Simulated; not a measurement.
# BiPt: the effect of functional

The system is BiPt.

```
CELL_PARAMETERS angstrom
4.31500 0.00000 0.00000
-2.15750 3.73690 0.00000
0.00000 0.00000 5.49000
ATOMIC_POSITIONS crystal
Bi 0.66667 0.33333 0.75000
Bi 0.33333 0.66667 0.25000
Pt 0.00000 0.00000 0.50000
Pt 0.00000 0.00000 0.00000
```

Alike in all runs:

```yaml
Program: an electronic-structure code
Task: band structure
Potentials_or_basis: all-electron LAPW, scalar-relativistic
Cutoff: 257 eV (chosen from the basis error)
Basis_error_allowed: 0.002 eV/atom
k_mesh: 7 × 7 × 5
Occupations: fermi-dirac, width 0.05 eV
Spin: no spin polarisation
```

```tsv
functional	pressure (GPa)
PBEsol	2.6
LDA	?
r2SCAN	5.1
```

Q: What does the run with functional LDA give?

A: Pressure -0.2 GPa.

Run times: 3 timed runs behind this (inputs of 4 atoms) took 84 s to 1.8 min of wall time each, on 2 threads of Intel Xeon at 2.5 GHz (Skylake/Cascade Lake). The hosts were shared with other jobs. The program was a development build.
